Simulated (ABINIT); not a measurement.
Runs of ABINIT 10.8.3 (patched build) on LaS. Symmetry: Fm-3m, No. 225, cubic system. Conventional cell: a = 5.854 Å, b = 5.854 Å, c = 5.854 Å, α = 90.00°, β = 90.00°, γ = 90.00°. Around La (site symmetry m-3m) lie 6 S at 2.93 Å. S (site symmetry m-3m) is surrounded by 6 La at 2.93 Å. 

```csv
potentials or basis,cutoff (eV),fine-grid cutoff,gap on the mesh (eV),pressure (GPa)
JTH PAW PBE v2.0,653,1251.72 eV,none,1.9
"unnamed-code PAW PBE default generated set, frozen core",490,979.61 eV,none,1.5
PseudoDojo NC SR PBE v0.4.1 standard,2014,-,none,(a)
SG15 NC PBE v1.2,980,-,none,1.7
```

Alike in all rows: task single point; level r2SCAN; no spin polarisation; cell as given; k mesh 8 × 8 × 8; smearing fermi-dirac 0.05 eV.

Question: Fill in the values left out.

Answer: (a) 0.8.

Caveats: the PAW data sets were made with another functional, which shifts forces and pressure a little (some runs); the potentials were made for another functional, which shifts forces and pressure (some runs); a meta-GGA on potentials with a model core is unreliable (some runs).

A k mesh can miss the band edges, and the runs leave out spin-orbit coupling on La.

A gap of «none» marks a metal or a gap under the smearing width.

Run times: 4 timed runs behind this (r2SCAN single point; inputs of 2 atoms) needed 29 s to 19 min of wall time each, on 4 MPI ranks of Arm Neoverse V2. Launch command: `mpirun --bind-to none -np 4 abinit run.abi > log 2>&1`. The hosts were shared with other jobs.
